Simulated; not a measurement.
NaYB4H16, one structure, two calculations

Cell: a Materials Project structure (computed, not necessarily an observed phase).

Space group Cmcm (No. 63); a = 8.6690, b = 12.3663, c = 9.2627 Å.

| site | Wyckoff | site symmetry | x | y | z |
| --- | --- | --- | --- | --- | --- |
| Na | 4a | 2/m.. | 0.0000 | 0.0000 | 0.5000 |
| Y | 4c | m2m | 0.5000 | 0.1456 | 0.2500 |
| B5 | 8f | m.. | 0.5000 | 0.2602 | 0.0319 |
| B9 | 8g | ..m | 0.2591 | 0.0359 | 0.2500 |
| H13 | 8f | m.. | 0.5000 | 0.3149 | 0.9249 |
| H17 | 8f | m.. | 0.5000 | 0.1631 | 0.9988 |
| H21 | 16h | 1 | 0.3843 | 0.2758 | 0.1083 |
| H29 | 8g | ..m | 0.1413 | 0.9836 | 0.2500 |
| H33 | 8g | ..m | 0.2327 | 0.1338 | 0.2500 |
| H37 | 16h | 1 | 0.3383 | 0.0147 | 0.1422 |

One atom of each set is listed; the run and its k-mesh use a cell of 44 atoms with edges of 7.55, 7.55, 9.26 Å.

First run. Level of theory: DFT, PBE, plane waves and PAW, scalar-relativistic, 420 eV cutoff, Γ-centred 4×4×3 k-points, Fermi–Dirac smearing 0.02 eV.

```tsv
site	V_zz (10²¹ V/m²)	η
Na	-0.61	0.51
Y	1.22	0.66
B5	-0.67	0.11
B9	-0.42	0.25
H13	1.99	0.06
H17	1.60	0.18
H21	1.55	0.22
H29	1.92	0.07
H33	1.63	0.20
H37	1.58	0.19
```

Second run. The same atoms and settings, except that the functional is r2SCAN and the cutoff is 500 eV.

**Question.** What does the second run give?

**Answer.** 

```csv
site,V_zz,η,change of V_zz
Na,-0.66,0.51,-0.05
Y,1.23,0.62,+0.01
B5,-0.71,0.12,-0.04
B9,-0.45,0.24,-0.03
H13,1.98,0.05,-0.01
H17,1.59,0.19,-0.01
H21,1.54,0.23,-0.01
H29,1.92,0.07,0.00
H33,1.62,0.21,-0.01
H37,1.58,0.20,0.00
```

The largest change of V_zz is on Na, from -0.61 to -0.66. In per cent, |V_zz| changes by +9 on Na, +1 on Y, +6 on B, 0 on H (all sites that start above 0.5).

Without spin–orbit coupling (the program notes it for Y) the gradients can shift by some per cent, and by up to a factor of two, as the program warns. The lattice is static: at room temperature BH₄ may turn and average the couplings of its hydrogen.

Time and hardware: of two timed runs behind this (inputs of 44 atoms), the shorter took 70 s of wall time and the longer 2.4 min, on one thread of Arm Neoverse V1. Launch command: `dft run input.yaml --threads 1 --pin off --max-ram 2560MiB --backend cpu --events-out ev --progress --plain --runs-dir out`. The hosts were shared with other jobs. The program was a development build.
